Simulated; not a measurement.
CaF₂, DFT, LDA, PAW with the program's default frozen-core files, scalar-relativistic, run on 1 thread of Arm Neoverse V1 on a shared host.

The geometry is COD entry 5000222, unchecked; take it as a test cell. The listed cell was then made from it by scaling, straining or moving an atom.

Command: `dft run input.yaml --threads 1 --pin off --max-ram 4096MiB --backend cpu --events-out ev --progress --plain --runs-dir out`

```yaml
crystal:
  lattice:
    - [0.0, 2.73125, 2.785875]
    - [2.73125, 0.0, 2.785875]
    - [2.73125, 2.73125, 0.0]
  atoms:
    - { symbol: Ca, position: [0.0, 0.0, 0.0] }
    - { symbol: F, position: [0.25, 0.25, 0.25] }
    - { symbol: F, position: [0.75, 0.75, 0.75] }
kpoints:
  mp_grid: { grid: [10, 10, 10] }
scf:
  occupations: { method: fermi_dirac, width: 0.03 }
hamiltonian:
  xc: lda
  pseudopotentials: { kind: paw }
output:
  forces: true
  stress: true
  eigenvalues: true
  efg: { contact_densities: true }
```

How large is the problem that the program sets up?

102 irreducible k-points, 837 plane waves at Γ, 16 bands.

About how long does it take, and how much memory does it use?

4.4 s of wall time for 6 SCF iterations, with a peak of 0.34 GiB. Times on shared machines scatter by tens of per cent.

And the same cell and mesh by crystal-made all-electron datasets, asked for forces, stress, eigenvalues, efg, on the same hardware?

11 s, peak memory 0.48 GiB.
